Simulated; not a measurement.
# LaF3 and its competing phases

Theory: DFT PBE, scalar-relativistic, plane waves, PAW. Settings: cutoff 420 eV, Γ-centred meshes spaced at most about 0.3 Å⁻¹ (2π included), Gaussian smearing. No spin polarisation.

Energies over the elements count from the elements' standard structures at the same level (F₂ as a molecule), with no fitted energy shifts.

These are static total energies at zero pressure.

The competitors are the elements and 1 reference phase of this chemical system (from databases or known types: LaF3), relaxed at the same level; other known phases may be missing.

The candidate was reached from: Rb3Sb type (P6_3/mmc).

```cif
data_structure
_symmetry_space_group_name_H-M 'P 1'
_symmetry_Int_Tables_number 1
_cell_length_a 4.1985
_cell_length_b 4.1985
_cell_length_c 7.3848
_cell_angle_alpha 90.000
_cell_angle_beta 90.000
_cell_angle_gamma 120.000
_cell_volume 112.74
loop_
_atom_site_label
_atom_site_type_symbol
_atom_site_fract_x
_atom_site_fract_y
_atom_site_fract_z
_atom_site_occupancy
La1 La 0.33333 0.66667 0.25000 1
La2 La 0.66667 0.33333 0.75000 1
F1 F 0.00000 0.00000 0.25000 1
F2 F 0.00000 0.00000 0.75000 1
F3 F 0.33333 0.66667 0.57845 1
F4 F 0.66667 0.33333 0.07845 1
F5 F 0.33333 0.66667 0.92155 1
F6 F 0.66667 0.33333 0.42155 1
```

Task: Is it stable, and against what?

Result: Not the lowest form: another structure of the same formula lies lower. Its formation energy is -4.119 eV/atom. The lowest competing phase at this composition is this:

```
phase      space group             source  share of atoms  ΔE_f (eV/atom)
 LaF3  P-3c1 (No. 165)  Materials Project          1.0000          -4.139
```

The candidate lies 20 meV/atom above this phase. The same end was reached from a cell as deposited in COD. Checks: imaginary modes on a 2×2×1 q mesh (to 54i cm⁻¹). So it is a saddle point, neither stable nor metastable. It has the anti-Na3As type.
